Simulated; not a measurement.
# TaCo3 (Pm-3m): notebook, part 2 of 2

Earlier steps stand in the parts before.

### 3 Elastic constants, PBEsol, collinear spin, ferromagnetic start

input.yaml reads:

```yaml
crystal:
  lattice:
    - [3.67, 0.0, 0.0]
    - [0.0, 3.67, 0.0]
    - [0.0, 0.0, 3.67]
  atoms:
    - { symbol: Ta, position: [0.0, 0.0, 0.0] }
    - { symbol: Co, position: [0.5, 0.5, 0.0], spin: 2.0 }
    - { symbol: Co, position: [0.5, 0.0, 0.5], spin: 2.0 }
    - { symbol: Co, position: [0.0, 0.5, 0.5], spin: 2.0 }
hamiltonian:
  xc: pbesol
  pseudopotentials: { kind: paw }
magnetization:
  spin_polarized: true
kpoints:
  mp_grid: { grid: [6, 6, 6] }
scf:
  occupations: { method: fermi_dirac, width: 0.05 }
output:
  forces: true
  stress: true
elastic:
  mode: clamped_ion
  stencil: two_point
```

Potentials or basis: built-in PAW.

Run with:

```
dft run input.yaml --threads 2 --pin off --max-ram 5632MiB --backend cpu --events-out ev --progress --plain --runs-dir out
```

The log of the run:

```text
Warning: RAYON_NUM_THREADS=2 ignored (pool sized by the plan → 2); use --threads N
Engine: dft, aarch64-unknown-linux-gnu
Pseudopotentials: kind: paw
Pseudopotential: Ta, paw, valence charge 13, recommended cutoff 420 eV (normal), Ta.paw
Pseudopotential: Co, paw, valence charge 17, recommended cutoff 420 eV (normal), Co.paw
Functional definition: PBEsol
  exchange = pbesol_x
  correlation = pbesol_c
Crystal: 4 atoms, lattice volume = 49.431 Å³
Basis set: ecut = 420 eV, 949 PW (Γ), exchange–correlation on 50×50×50 points (8 copies of the dense FFT grid, shifted against one another)
Bands: 42, of which v1, the nominal top of the filled ones, is band 32 counted from 1 (31 counted from 0)
Symmetry: 48 space group operations
Space group: Pm-3m (ITA 221), of the structure as read, at distance tolerance 3.7e-5 Å
Magnetic group: BNS 221.92 (UNI 1594), of the structure as read, at distance tolerance 3.7e-5 Å
k-points: 20 of 216
Non-local potential: Ta, projectors of the file, l = 0: 3, l = 1: 2, l = 2: 2, l = 3: 1
Non-local potential: Co, projectors of the file, l = 0: 3, l = 1: 2, l = 2: 3, l = 3: 1
PAW form: soft (Blöchl's): semilocal exchange-correlation on the pseudo side does not see the compensation charge
PAW frozen core: Ta, regenerated for the run's functional, and the local potential with it (the file was generated under x = pbe(κ = 0.804, μ = 0.2195149727645171), c = pbe(β = 0.06672455060314922))
PAW frozen core: Co, regenerated for the run's functional, and the local potential with it (the file was generated under x = pbe(κ = 0.804, μ = 0.2195149727645171), c = pbe(β = 0.06672455060314922))
PAW one-centre angular grid: Ta, 590 points (default); XC on 64 Gauss nodes
PAW one-centre angular grid: Co, 590 points (default); XC on 64 Gauss nodes
Initial density: superposition of atomic densities (chi_scale 0.1, normalization cell)
Starting moments: Σ|m| = 6 μB on 3 of 4 sites
Initial wavefunctions: pseudopotential atomic-orbital guess
Functional: x = pbesol(κ = 0.804, μ = 0.12345679012345678), c = pbesol(β = 0.046)
SCF 1 converged in 17 iterations: F = -25086.439632 eV  dr2 = 1.27e-10
Starting moments: Σ|m| = 12 μB on 4 of 4 sites
SCF 2 converged in 46 iterations: F = -25086.439632 eV  dr2 = 4.10e-12
Bands: 39, of which v1, the nominal top of the filled ones, is band 32 counted from 1 (31 counted from 0)
Initial density: read from a saved state, or passed on in memory by an earlier SCF of this step, an earlier step, the calling program or the single point that the run made first
Stability of the state it starts from, as read at its close in the collinear treatment: not read negative (Ritz values of 1 − χ₀K, real part plus size of imaginary part, from 0.17 to 0.20, by its mixing steps under the symmetry group of the SCF that read it); its run was given moments
iter 1 solved again at ethr=8.32e-8 eV; its pass at ethr=3.10e-3 eV (dr2=5.32e-5 eV) is discarded
SCF iter   1: F=—  HF=-25086.439636 eV  |F-HF|=—  |Δ(HF+E_count)|=         —  Δρ=9.90e-7 (↑9.90e-7 ↓9.90e-7)  dr2=9.86e-10  dr2_m=0.00e0  M=0.000 μB ∫|m|=0.000 μB  β_m=0.30  ethr=8.32e-8  ⟨swp⟩=3.7  Hψ=4764  notcnv=0
eigensolver tolerance schedule: the retry pair's looser diagonalisation over-reported the residual by 53971.85 of it (diagonalisation noise at an unbounded share of the residual, at the tolerance the schedule requests for it); recorded, not acted on — ethr = c·dr2/N_el stays at c = 1.0e-1
preconditioner: auto → Kerker (q_TF=auto, 2.848 Å⁻¹)  [metal: Δε(μ)=0.022 eV  Ē_g=4.602 eV  σ=0.050 eV  W_gap=0.11  n_scr=18 (ndim 8)  ℏωp=29.9 eV  f_vac=0.000  D(μ)=4.29/eV (n_scr^D=56)]
spin=Collinear: Kerker preconditioning applied to the charge; magnetization (m = ρ↑ − ρ↓) channel mixes plain (no charge-response kernel on spin).
[... 87 lines left out ...]
Absolute magnetization: 0.0000 μB (∫|ρ↑−ρ↓|)
Spin contamination: 0.0000 ħ² per cell (⟨S²⟩ above its minimum at these occupations)
Per-site moments (μB) at R_I (Å): [(0.0, 1.0704712783687846), (0.0, 1.0704712783687846), (0.0, 1.0704712783687846), (0.0, 1.0704712783687846)]
Free energy (F): -25086.439632 eV
Harris-Foulkes:  -25086.439632 eV  (|F-HF|=3.64e-12)
Internal energy: -25086.404349 eV  (E = F + TS)
E sigma→0 (E₀):  -25086.421991 eV
Entropy (-TS):   -0.035282 eV (-8.821 meV/atom)
Fermi energy:    18.915377 eV
--- Per-component energies (eV) ---
  E_band       = -808.401831
  E_kinetic    = 1731.795624
  E_local      = -9524.565920  (includes V_loc(G=0)·N_el)
  E_nonlocal   = 1380.157630
  E_hartree    = 3999.242877
  E_xc         = -691.469319
  E_vxc        = -818.998057  (∫ρ·V_xc dr)
  E_paw        = -12718.789479  (= ΣΔE_a)
  E_vpaw       = -1575.277156  (= ΣTr[D̂ρ^β])
  E_aug_tail   = 0.000301  (compensation charges beyond the density's cutoff)
  E_ewald      = -9263.554966
  E_core_change = 0.778904  (= ΣΔE_core)
  E_smearing   = -0.035282  (= −TS)
  E_closure    = -0.000000  (closes the sum)
  Σ components = -25086.439632   (vs F -25086.439632, Δ=0.00e0)
--- Forces (eV/Å), atoms counted from 1 ---
  atom   1  Ta    -0.00000000     0.00000000     0.00000000
  atom   2  Co     0.00000000     0.00000000    -0.00000000
  atom   3  Co    -0.00000000    -0.00000000     0.00000000
  atom   4  Co     0.00000000    -0.00000000     0.00000000
  max |Σ_I F_I| component: 1.20e-28 eV/Å
--- Stress (GPa, compression-positive) ---
      -15.727754       0.000000       0.000000
       -0.000000     -15.727754      -0.000000
        0.000000       0.000000     -15.727754
  P = ⅓ Tr σ = -15.7278 GPa (-157.278 kbar)
--- Band table (eV; the first three rows and the last of 40) ---
  k-point 0 ↑: bands = ["-75.4908", "-75.4584", "-75.4584", "-48.7886", "-38.9690", "-38.9690", "-38.9690", "-38.9050", "-38.9050", "-38.9050", "-38.7977", "-38.7977", "-38.7977", "-15.2923", "-15.2923", "-15.2923", "10.2332", "13.9716", "13.9716", "15.2137", "15.2137", "15.2137", "15.2142", "17.4911", "17.4911", "17.4911", "18.7119", "18.7119", "19.1284", "19.4066", "19.4066", "19.4066", "21.4339", "21.4339", "21.8065", "21.8065", "21.8065", "23.1989", "23.1989"]
  k-point 1 ↑: bands = ["-75.4888", "-75.4603", "-75.4584", "-48.7886", "-38.9637", "-38.9637", "-38.9607", "-38.9067", "-38.9067", "-38.9056", "-38.8060", "-38.8012", "-38.8012", "-15.3144", "-15.2931", "-15.2931", "10.6228", "14.1797", "14.1954", "15.3318", "15.3537", "15.3834", "15.3834", "17.3305", "17.6027", "17.6027", "18.5699", "18.7370", "18.8533", "18.8533", "18.9898", "19.4070", "20.0493", "21.1463", "21.1463", "21.2295", "22.0752", "23.1478", "24.2344"]
  k-point 2 ↑: bands = ["-75.4838", "-75.4652", "-75.4584", "-48.7884", "-38.9510", "-38.9510", "-38.9405", "-38.9120", "-38.9120", "-38.9067", "-38.8260", "-38.8086", "-38.8086", "-15.3581", "-15.2947", "-15.2947", "11.6858", "14.3029", "14.7396", "15.6926", "15.7438", "15.8829", "15.8829", "16.8973", "17.6871", "17.6871", "18.0000", "18.0000", "18.1274", "18.5091", "18.5366", "18.8388", "19.4077", "20.2189", "20.2189", "20.8247", "21.7797", "23.0509", "26.0370"]
  k-point 19 ↓: bands = ["-75.4691", "-75.4691", "-75.4691", "-48.7839", "-38.9828", "-38.9828", "-38.9828", "-38.9606", "-38.8548", "-38.8548", "-38.8548", "-38.7780", "-38.7780", "-15.3468", "-15.3468", "-15.3468", "14.0890", "14.0890", "14.0890", "14.8630", "17.2429", "17.2429", "17.2429", "17.5623", "17.5623", "17.5623", "17.5883", "17.5883", "18.6498", "19.1920", "19.1920", "19.1920", "19.5162", "19.5162", "19.5162", "20.9100", "20.9100", "20.9100", "22.8234"]
--- Elastic constants: 2 strain directions × 2 members + reference (group order 48) ---
  dense FFT box of the reference and of every strained cell: 25×25×25
  strains applied: 11, 23; error gains: componentwise 1.00 (the most a stress slope's error grows in a printed constant), spectral 1.73 (1 for all six strains in a standard setting)
  C = ∂σ_k/∂η_j (tension-positive GPa; Voigt order 11 22 33 23 13 12):
       320.157    141.189    141.189     -0.000     -0.000     -0.000
       141.189    320.157    141.189     -0.000     -0.000     -0.000
       141.189    141.189    320.157     -0.000     -0.000     -0.000
         0.000     -0.000     -0.000    156.348      0.000      0.000
         0.000      0.000     -0.000     -0.000    156.348     -0.000
         0.000     -0.000      0.000      0.000      0.000    156.348
  reference stress σ⁰ (GPa):     15.728     15.728     15.728      0.000     -0.000      0.000
  C* (energy form; C + prestress term) asymmetry max|C*_kj − C*_jk| = 1.137e-13 GPa — a small one proves nothing (zero by symmetry where the batch's group is 432, −43m or m−3m); a large one is finite-difference/SCF noise where every solve meets its electron count
  moduli (Voigt/Reuss/Hill, GPa): K = 200.84/200.84/200.84   G = 129.60/120.37/124.99   E = 310.54   ν = 0.242
  mechanically stable: yes (min eigenvalue of sym C = 156.35 GPa)
  strain η (Voigt 11):  stress-route row diagonal C_11 = 320.16 GPa, energy-path curvature d²(F+E_count+ΔE)/dδ²/Ω₀ = 320.03 GPa
         δ    σ_11 (GPa)             F (eV)   n_scf  n_hpsi   n_pw
    -2.000e-3      15.0839      -25086.4491753      15   34939    992
     2.000e-3      16.3645      -25086.4297472      13   36355    992
  strain η (Voigt 23):  stress-route row diagonal C_44 = 156.35 GPa, energy-path curvature d²(F+E_count+ΔE)/dδ²/Ω₀ = 148.56 GPa
         δ    σ_23 (GPa)             F (eV)   n_scf  n_hpsi   n_pw
    -2.000e-3      -0.3127      -25086.4395680      14   46056    992
     2.000e-3       0.3127      -25086.4395680       9   31471    992
```

elastic_members.tsv:

```text
# convention: tension-positive GPa; Voigt order 11 22 33 23 13 12; engineering shear strains; stresses and constants hold the Pulay correction, whose part of sigma0, of c and of each member's stress the lines and columns named pulay_correction_..._gpa give (of c_energy it is that of c and, on the columns of strains 1 to 3, that of sigma0; of a layer's constants it is that of c in the plane, times a tenth of its plane spacing in ang); where a line pulay_correction_withheld stands none holds it
[... 17 lines left out ...]
3	2.0000000000e-3	1.5727981057e1	1.5726965028e1	1.5726965028e1	3.1269652250e-1	1.5981167163e-15	2.2234667357e-15	-2.5086439568e4	-2.5086421927e4	9	31471	992	nan	nan	0.0000000000e0	-1.4583436089e-1	-1.4562972238e-1	-1.4562972238e-1	6.0900678774e-5	-1.5572681148e-17	1.3570963963e-19	6.2844139821e-5	0.0000000000e0
```

It took 64 s on 2 threads of Arm Neoverse V2, shared host; peak memory 0.54 GiB.

What came out:

```yaml
Free_energy: -25086.4396 eV
Pressure: -15.7 GPa
Band_gap_on_the_k_mesh: none (metal or under the smearing width)
Net_moment: 0.00 μB per cell
Absolute_moment: 0.00 μB per cell
Clamped-ion_elastic_constants_C11_C12_C44: 320, 141, 156 GPa
Voigt_bulk_modulus: 201 GPa
```

Levels at points of the mesh, in eV from the Fermi level:
Spin up:
```csv
k point,band 30,band 31,band 32,band 33,band 34,band 35
"(0.00, 0.00, 0.00)",0.49,0.49,0.49,2.52,2.52,2.89
"(0.00, 0.00, -0.50)",-0.73,-0.69,-0.05,0.49,0.82,0.82
"(0.00, -0.50, -0.50)",-0.84,-0.84,-0.63,-0.45,1.53,1.53
"(-0.50, -0.50, -0.50)",0.28,0.28,0.28,0.60,0.60,0.60
```
Spin down:
```tsv
k point	band 30	band 31	band 32	band 33	band 34	band 35
(0.00, 0.00, 0.00)	0.49	0.49	0.49	2.52	2.52	2.89
(0.00, 0.00, -0.50)	-0.73	-0.69	-0.05	0.49	0.82	0.82
(0.00, -0.50, -0.50)	-0.84	-0.84	-0.63	-0.45	1.53	1.53
(-0.50, -0.50, -0.50)	0.28	0.28	0.28	0.60	0.60	0.60
```

Elastic tensor in Voigt notation (GPa, ions clamped, in the Cartesian axes of the cell as first typed):
```
320 141 141   0   0   0
141 320 141   0   0   0
141 141 320   0   0   0
  0   0   0 156   0   0
  0   0   0   0 156   0
  0   0   0   0   0 156
```

Caveat: the cell is more than 3 GPa from zero pressure, which shifts response properties; the starting moments collapsed, and a magnetic state may lie lower; elastic constants of metals need much finer meshes, so these are rough; so large a pressure means that the cell lies far from this level's equilibrium, or that cutoff or potentials fall short; the PAW data sets come from PBE, with cores solved anew for the run's functional, which leaves a small shift of forces and pressure. The run has no spin-orbit coupling, so splittings on Ta are missing.
